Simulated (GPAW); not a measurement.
InAs in GPAW: convergence with density grid spacing (A)

Input of the first run (density grid spacing (A) 0.24); the others differ in this setting and in those tied to it:

Contents of run.py:

```python
from ase import Atoms
from ase.dft.bandgap import bandgap
from ase.io import write
from ase.units import GPa
from gpaw import GPAW, PW

atoms = Atoms(['In', 'In', 'As', 'As'],
              cell=[[4.3113997005, 0.0, 0.0],
                    [-2.1556998503, 3.7337816665, 0.0],
                    [0.0, 0.0, 7.08878558]],
              scaled_positions=[[0.3333333333, 0.6666666667, 0.00058814],
                                [0.6666666667, 0.3333333333, 0.50058814],
                                [0.3333333333, 0.6666666667, 0.37491186],
                                [0.6666666667, 0.3333333333, 0.87491186]],
              pbc=True)

calc = GPAW(mode=PW(600),
            h=0.24,
            xc='MGGA_X_R2SCAN+MGGA_C_R2SCAN',
            kpts={'size': (5, 5, 3), 'gamma': True},
            occupations={'name': 'fermi-dirac', 'width': 0.05},
            nbands=31,
            convergence={'density': 1e-05, 'energy': 1e-05},
            maxiter=100,
            txt='gpaw.txt')
atoms.calc = calc
energy = atoms.get_potential_energy()
forces = atoms.get_forces()
stress = atoms.get_stress()
calc.write('gs.gpw')
write('result.traj', atoms)
print(f'Energy: {energy:.6f} eV')
print('Forces (eV/A):')
print(forces.round(4))
print('Stress (GPa):', (stress / GPa).round(3))
print('Fermi level:', round(calc.get_fermi_level(), 4), 'eV')
print(f'Gap: {bandgap(calc)[0]:.4f} eV, direct: {bandgap(calc, direct=True)[0]:.4f} eV')
```

Potentials or basis: GPAW PAW data sets (gpaw-data 1.2.1), pw.

The run is started by

```sh
$ OMP_NUM_THREADS=1 python run.py
```

Measurements of this composition are mostly on another form, of space group No. 216.

Hardware: 1 thread of Arm Neoverse V2 (shared host).

Problem. The values tried are 0.24, 0.2, 0.17, 0.15, 0.13, 0.11, 0.09, loosest first. From which on does the energy stay within 1 meV/atom of the tightest run that finished?

Solution. From 0.2 on.

| density grid spacing (A) | energy less the tightest run, at zero smearing (meV/atom) | pressure (GPa) | largest force (eV/Å) | SCF cycles | CPU time (s) | peak memory (GiB) |
| --- | --- | --- | --- | --- | --- | --- |
| 0.24 | -2.50 | -0.13 | 0.015 | 16 | 55 | 0.31 |
| 0.2 | 0.14 | -0.17 | 0.017 | 16 | 81 | 0.32 |
| 0.17 | 0.15 | -0.18 | 0.011 | 16 | 120 | 0.34 |
| 0.15 | 0.08 | -0.18 | 0.011 | 16 | 150 | 0.36 |
| 0.13 | 0.03 | -0.18 | 0.011 | 16 | 270 | 0.4 |
| 0.11 | 0.00 | -0.18 | 0.011 | 16 | 450 | 0.48 |
| 0.09 | timed out after 520 s | - | - | - | - | - |

Against the tightest run, the pressure stays within 0.1 GPa from 0.24 on; the largest force stays within 0.005 eV/Å from 0.17 on. The tightest run that finished is the yardstick and may itself not be fully converged.

Caveat, for the tightest run too: the k mesh is coarse; the PAW data sets were made with another functional, which shifts forces and pressure a little; spin-orbit coupling is left out, which moves the levels of the heavy elements.
